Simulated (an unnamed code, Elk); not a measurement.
# Sc by two all-electron programs

```xyz
2
Lattice="3.3088 0.0000 0.0000 -1.6544 2.8655 0.0000 0.0000 0.0000 5.2680" Properties=species:S:1:pos:R:3 pbc="T T T"
Sc    0.0000    1.9103    1.3170
Sc    1.6544    0.9552    3.9510
```

Atoms are numbered in the order listed.

The cell is COD entry 9011704, as deposited and not checked against the literature; nothing was relaxed.

Levels of theory: DFT, PBE, all-electron LAPW, scalar-relativistic (unnamed code); DFT, PBE, all-electron APW+lo, Dirac cores, scalar-relativistic bands (Elk 11.2.3 with local patches).

For LAPW: a Γ-centred 13×13×7 k mesh, Fermi–Dirac smearing of 0.03 eV, basis error target 0.5 meV/atom, no spin polarisation. Elk uses a Γ-centred 10×10×6 k mesh, Fermi–Dirac smearing of 0.0816 eV, R·Kmax = 8 on the mean sphere radius, lmax = 10.

Levels are in eV from the Fermi level of each run, named by the unnamed code's filling and matched by band index.

| quantity | unnamed code | Elk | difference |
| --- | --- | --- | --- |
| highest filled level at L (0.500, 0.000, 0.500) | -1.459 | -1.455 | +0.004 |
| lowest empty level at L (0.500, 0.000, 0.500) | 0.036 | 0.046 | +0.010 |
| third empty level at L (0.500, 0.000, 0.500) | 1.231 | 1.237 | +0.006 |
| highest filled level at Γ (0.000, 0.000, 0.000) | -1.662 | -1.657 | +0.005 |
| lowest empty level at Γ (0.000, 0.000, 0.000) | 0.418 | 0.420 | +0.002 |
| third empty level at Γ (0.000, 0.000, 0.000) | 1.586 | 1.598 | +0.012 |
| highest filled level at A (0.000, 0.000, 0.500) | -3.627 | -3.625 | +0.002 |
| lowest empty level at A (0.000, 0.000, 0.500) | 0.882 | 0.888 | +0.006 |
| third empty level at A (0.000, 0.000, 0.500) | 1.528 | 1.541 | +0.013 |

(1) How closely do the listed levels (all under 8 eV) agree, and where least?

Answers

(1) On average within 7 meV; the largest difference is 13 meV, for the third empty level at A (0.000, 0.000, 0.500). Mesh, smearing or basis can differ between the runs, so the differences give a measure of numerical error and don't rank the programs.

Wall times with 2 atoms in the input: unnamed code, 8.1 s, on one thread (processor not recorded). The unnamed code was a development build.
